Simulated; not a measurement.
**Cu3Pt: zone-centre modes at 5 GPa**

Level of theory: DFT PBEsol, scalar-relativistic, plane waves, PAW. Settings: 420 eV plane-wave cutoff, Γ-centred 12×12×12 mesh, Fermi-Dirac smearing of 0.15 eV. No spin polarisation. Phonons by linear response, acoustic sum rule imposed.

The cell, relaxed at 5 GPa:
```
CELL_PARAMETERS angstrom
3.63836 0.00000 0.00000
0.00000 3.63836 0.00000
0.00000 0.00000 3.63836
ATOMIC_POSITIONS crystal
Cu 0.00000 0.50000 0.50000
Cu 0.50000 0.00000 0.50000
Cu 0.50000 0.50000 0.00000
Pt 0.00000 0.00000 0.00000
```

In a metal, frequencies and elastic constants depend on the k mesh and the smearing, soft modes and shear constants most. Spin–orbit coupling is left out, which can shift energies with elements as heavy as these. Other phases may be more stable at this pressure.

(1) Is this structure stable against zone-centre distortions?

(2) List the optical modes at Γ (i marks imaginary ones).

Answers

(1) Yes, at Γ: no optical mode is imaginary. Strains and other wave vectors aren't tested by this run.

(2)
| frequency (meV) | degeneracy |
| --- | --- |
| 18.5 | 3 |
| 24.4 | 3 |
| 31.5 | 3 |

Cost: 1 run of about 5.9 core-minutes, on Arm Neoverse V2 (shared hosts).